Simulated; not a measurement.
# TiClO (Pmmn): further runs, part 2 of 2

Earlier steps stand in the parts before.

## 3. Band structure, LDA

Contents of input.yaml:

```yaml
crystal:
  lattice:
    - [3.38, 0.0, 0.0]
    - [0.0, 3.79, 0.0]
    - [0.0, 0.0, 8.03]
  atoms:
    - { symbol: Ti, position: [0.5, 0.0, 0.878] }
    - { symbol: Ti, position: [0.0, 0.5, 0.122] }
    - { symbol: Cl, position: [0.0, 0.0, 0.68] }
    - { symbol: Cl, position: [0.5, 0.5, 0.32] }
    - { symbol: O, position: [0.0, 0.0, 0.065] }
    - { symbol: O, position: [0.5, 0.5, 0.935] }
kpoints:
  mp_grid: { grid: [8, 7, 4] }
  band_path:
    path:
      - [0.0, 0.0, 0.0]
      - [0.5, 0.0, 0.0]
      - [0.5, 0.5, 0.0]
      - [0.0, 0.5, 0.0]
      - [0.0, 0.0, 0.0]
      - [0.0, 0.0, 0.5]
      - [0.5, 0.0, 0.5]
      - [0.5, 0.5, 0.5]
    npoints: 10
scf:
  occupations: { method: fermi_dirac, width: 0.05 }
hamiltonian:
  xc: lda
  pseudopotentials: { kind: all_electron, lapw: { basis_error: 0.002 } }
output:
  forces: true
  stress: true
  eigenvalues: true
```

Potentials or basis: all-electron LAPW, scalar-relativistic.

Launch:

```bash
$ dft run input.yaml --threads 4 --pin off --max-ram 12288MiB --backend cpu --events-out ev --progress --plain --runs-dir out
```

The program printed:

```text
Warning: RAYON_NUM_THREADS=4 ignored (pool sized by the plan → 4); use --threads N
LAPW: plane waves up to 9.940 Å⁻¹, error target 2.0e-3 eV per atom; small_component_spin mean_spin; O in spheres of 0.907 Å, 8 of its electrons in bands, Dirac shells []; Cl in spheres of 1.043 Å, 15 of its electrons in bands, Dirac shells []; Ti in spheres of 1.043 Å, 20 of its electrons in bands, Dirac shells [] (how accurate: hamiltonian.pseudopotentials.lapw.basis_error, Limitations)
Engine: dft, aarch64-unknown-linux-gnu
Pseudopotentials: kind: all_electron
[... 59 lines left out ...]
--- Stress (GPa, compression-positive) ---
       -8.182293       0.000000       0.000000
        0.000000      -6.701717       0.000000
        0.000000       0.000000      -0.952798
  P = ⅓ Tr σ = -5.2789 GPa (-52.789 kbar)
--- Band table (eV; the first three rows and the last of 60) ---
  k-point 0: bands = ["-522.8080", "-522.8080", "-495.2681", "-495.2681", "-431.3241", "-431.3241", "-431.2214", "-431.2214", "-431.2172", "-431.2172", "-238.4612", "-238.4612", "-178.3674", "-178.3674", "-178.3411", "-178.3411", "-178.3159", "-178.3159", "-49.5340", "-49.5025", "-26.3220", "-26.2223", "-26.1220", "-26.0410", "-25.9868", "-25.9710", "-11.9006", "-11.0976", "-8.7038", "-8.6100", "1.5090", "1.5151", "1.5271", "2.1523", "2.9129", "3.0368", "3.4644", "3.7467", "3.8834", "4.0117", "4.1823", "4.5417", "7.7613", "7.9305", "8.2142", "8.7884", "9.5828", "9.7365", "10.3768", "10.4185", "10.5160", "10.5316"]
  k-point 1: bands = ["-522.8080", "-522.8080", "-495.2681", "-495.2681", "-431.3241", "-431.3241", "-431.2214", "-431.2214", "-431.2172", "-431.2172", "-238.4612", "-238.4612", "-178.3674", "-178.3674", "-178.3411", "-178.3411", "-178.3159", "-178.3159", "-49.5340", "-49.5025", "-26.3220", "-26.2223", "-26.1219", "-26.0410", "-25.9868", "-25.9710", "-11.8999", "-11.0977", "-8.7477", "-8.5657", "1.2882", "1.5271", "1.7280", "2.1561", "2.9989", "3.0731", "3.5165", "3.7230", "3.9187", "3.9805", "4.0018", "4.5220", "7.7728", "7.9307", "8.2070", "8.7881", "9.5536", "9.7621", "10.3270", "10.4416", "10.4725", "10.8178"]
  k-point 2: bands = ["-522.8080", "-522.8080", "-495.2681", "-495.2681", "-431.3241", "-431.3241", "-431.2214", "-431.2214", "-431.2172", "-431.2172", "-238.4612", "-238.4612", "-178.3674", "-178.3674", "-178.3411", "-178.3411", "-178.3159", "-178.3159", "-49.5340", "-49.5025", "-26.3220", "-26.2223", "-26.1219", "-26.0410", "-25.9868", "-25.9710", "-11.8992", "-11.0977", "-8.7764", "-8.5366", "1.1978", "1.5271", "1.8060", "2.1601", "2.9666", "3.4159", "3.5641", "3.6015", "3.7049", "3.9690", "3.9712", "4.5013", "7.7883", "7.9309", "8.1959", "8.7878", "9.5302", "9.7820", "10.3011", "10.4444", "10.5025", "11.0216"]
  k-point 59: bands = ["-522.8080", "-522.8080", "-495.2681", "-495.2681", "-431.3241", "-431.3241", "-431.2214", "-431.2214", "-431.2172", "-431.2172", "-238.4612", "-238.4612", "-178.3674", "-178.3674", "-178.3411", "-178.3411", "-178.3159", "-178.3159", "-49.5079", "-49.5079", "-26.3838", "-26.3838", "-26.0983", "-26.0983", "-26.0194", "-26.0194", "-10.8207", "-10.8207", "-8.2636", "-8.2636", "0.5100", "0.5100", "1.8772", "1.8772", "2.0826", "2.0826", "2.7519", "2.7519", "3.1045", "3.1045", "3.8716", "3.8716", "8.5622", "8.5622", "9.0543", "9.0543", "9.4250", "9.4250", "10.5020", "10.5020", "11.3896", "11.3896"]
```

Wall time 42 s (4 threads of Arm Neoverse V2, shared host); peak memory 1.1 GiB.

What came out:

* Free energy: -75494.7490 eV
* Pressure: -5.3 GPa
* Largest force: 1.932 eV/Å
* Band gap along the path: none (metal or under the smearing width)

Forces on the atoms (eV/Å):
```
Ti   0.000  0.000  1.932
Ti   0.000  0.000 -1.932
Cl   0.000  0.000 -0.815
Cl   0.000  0.000  0.815
O    0.000  0.000 -0.354
O    0.000  0.000  0.354
```

Levels at the corners of the path, in eV from the Fermi level:
| point | band 39 | band 40 | band 41 | band 42 | band 43 | band 44 | band 45 | band 46 | band 47 | band 48 |
| --- | --- | --- | --- | --- | --- | --- | --- | --- | --- | --- |
| Γ | -4.45 | -4.32 | -4.15 | -3.79 | -0.57 | -0.40 | -0.12 | 0.46 | 1.25 | 1.40 |
| X | -4.47 | -4.47 | -4.18 | -4.18 | 0.06 | 0.06 | 0.66 | 0.66 | 0.74 | 0.74 |
| S | -5.19 | -5.19 | -4.61 | -4.61 | 0.27 | 0.27 | 0.72 | 0.72 | 1.20 | 1.20 |
| Y | -4.66 | -4.66 | -4.43 | -4.43 | -0.49 | -0.49 | 0.98 | 0.98 | 1.05 | 1.05 |
| Γ | -4.45 | -4.32 | -4.15 | -3.79 | -0.57 | -0.40 | -0.12 | 0.46 | 1.25 | 1.40 |
| Z | -4.63 | -4.36 | -4.36 | -3.83 | -0.54 | -0.40 | -0.14 | 0.46 | 1.20 | 1.45 |
| U | -4.53 | -4.53 | -4.18 | -4.18 | 0.08 | 0.08 | 0.67 | 0.67 | 0.73 | 0.73 |
| R | -5.23 | -5.23 | -4.51 | -4.51 | 0.25 | 0.25 | 0.72 | 0.72 | 1.16 | 1.16 |

Caveat: the cell's inner coordinates are idealised or old, which leaves forces on the atoms; semilocal functionals often make such compounds metallic where correlation or magnetic order opens a gap, which also shifts bond lengths.

## 4. Band structure, r2SCAN

input.yaml: that of step 3 with these lines changed.

```diff
@@ -28,3 +28,3 @@
 hamiltonian:
-  xc: lda
+  xc: r2scan
   pseudopotentials: { kind: all_electron, lapw: { basis_error: 0.002 } }
```

Launch:

```bash
$ dft run input.yaml --threads 4 --pin off --max-ram 12288MiB --backend cpu --events-out ev --progress --plain --runs-dir out
```

Wall time 47 s (4 threads of Arm Neoverse V2, shared host); peak memory 1.2 GiB.

The run converged. Its results:

| Item | Value |
| --- | --- |
| Free energy | -75710.8246 eV |
| Pressure | 0.0 GPa |
| Largest force | 1.700 eV/Å |
| Band gap along the path | none (metal or under the smearing width) |

Forces on the atoms (eV/Å):
```
Ti   0.000  0.000  1.700
Ti   0.000  0.000 -1.700
Cl   0.000  0.000 -1.267
Cl   0.000  0.000  1.267
O    0.000  0.000 -0.312
O    0.000  0.000  0.312
```

Stress tensor (GPa, compression positive):
```
-2.62  0.00  0.00
 0.00 -1.83  0.00
 0.00  0.00  4.48
```

Levels at the corners of the path, in eV from the Fermi level:
| point | band 40 | band 41 | band 42 | band 43 | band 44 | band 45 | band 46 | band 47 |
| --- | --- | --- | --- | --- | --- | --- | --- | --- |
| Γ | -4.78 | -4.60 | -4.22 | -0.60 | -0.35 | -0.20 | 0.48 | 1.43 |
| X | -4.89 | -4.64 | -4.64 | 0.10 | 0.10 | 0.61 | 0.61 | 0.94 |
| S | -5.62 | -5.04 | -5.04 | 0.46 | 0.46 | 0.66 | 0.66 | 1.22 |
| Y | -5.11 | -4.85 | -4.85 | -0.55 | -0.55 | 1.04 | 1.04 | 1.20 |
| Γ | -4.78 | -4.60 | -4.22 | -0.60 | -0.35 | -0.20 | 0.48 | 1.43 |
| Z | -4.81 | -4.81 | -4.26 | -0.58 | -0.35 | -0.21 | 0.48 | 1.39 |
| U | -4.95 | -4.63 | -4.63 | 0.11 | 0.11 | 0.62 | 0.62 | 0.92 |
| R | -5.67 | -4.95 | -4.95 | 0.44 | 0.44 | 0.66 | 0.66 | 1.18 |

Caveat: the cell's inner coordinates are idealised or old, which leaves forces on the atoms; semilocal functionals often make such compounds metallic where correlation or magnetic order opens a gap, which also shifts bond lengths.

## 5. The runs side by side

```csv
level,cutoff (eV),pressure (GPa),largest force (eV/Å)
PBEsol,377,-1.8,1.84
LDA,376,-5.3,1.93
r2SCAN,377,0.0,1.70
```

Alike in all rows: task band structure; potentials or basis all-electron LAPW, scalar-relativistic; no spin polarisation; cell as given; k mesh 8 × 7 × 4; smearing fermi-dirac 0.05 eV; basis error allowed 0.002 eV/atom.

The pressure there spans -5.3 GPa (LDA) to 0.0 GPa (r2SCAN); a positive pressure means that this level wants a larger cell, a negative one a smaller.

Caveats: the cell's inner coordinates are idealised or old, which leaves forces on the atoms; semilocal functionals often make such compounds metallic where correlation or magnetic order opens a gap, which also shifts bond lengths; this functional lacks dispersion, which binds the layers, so the pressure and a relaxed spacing across them are unreliable (some runs).

Compare energies only between runs with the same functional and basis.

## 6. Against experiment

Step 2. Against the measured gap of TiClO, 2 eV (optical; quoted in “Unusual quasi-one-dimensional electron dispersions in the spin-1/2 quantum magnet TiOCl”, 2005, arxiv:cond-mat/0506203), the calculated 0.00 eV is off by -2.00 eV. So large a miss can be the level of theory's own, or it may mean another phase, state or a wrong row. The value is that of PBEsol, without temperature or zero-point motion. Semilocal functionals fall short of measured gaps as a rule.

Step 3. Measured gap of TiClO: 2 eV (optical; quoted in “Unusual quasi-one-dimensional electron dispersions in the spin-1/2 quantum magnet TiOCl”, 2005, arxiv:cond-mat/0506203). This calculation gives 0.00 eV (-2.00 eV). So large a miss can be the level of theory's own, or it may mean another phase, state or a wrong row. The value is that of LDA, without temperature or zero-point motion. Semilocal functionals fall short of measured gaps as a rule.

Step 4. Measured gap of TiClO: 2 eV (optical; quoted in “Unusual quasi-one-dimensional electron dispersions in the spin-1/2 quantum magnet TiOCl”, 2005, arxiv:cond-mat/0506203). This calculation gives 0.00 eV (-2.00 eV). So large a miss can be the level of theory's own, or it may mean another phase, state or a wrong row. The value is that of r2SCAN, without temperature or zero-point motion.
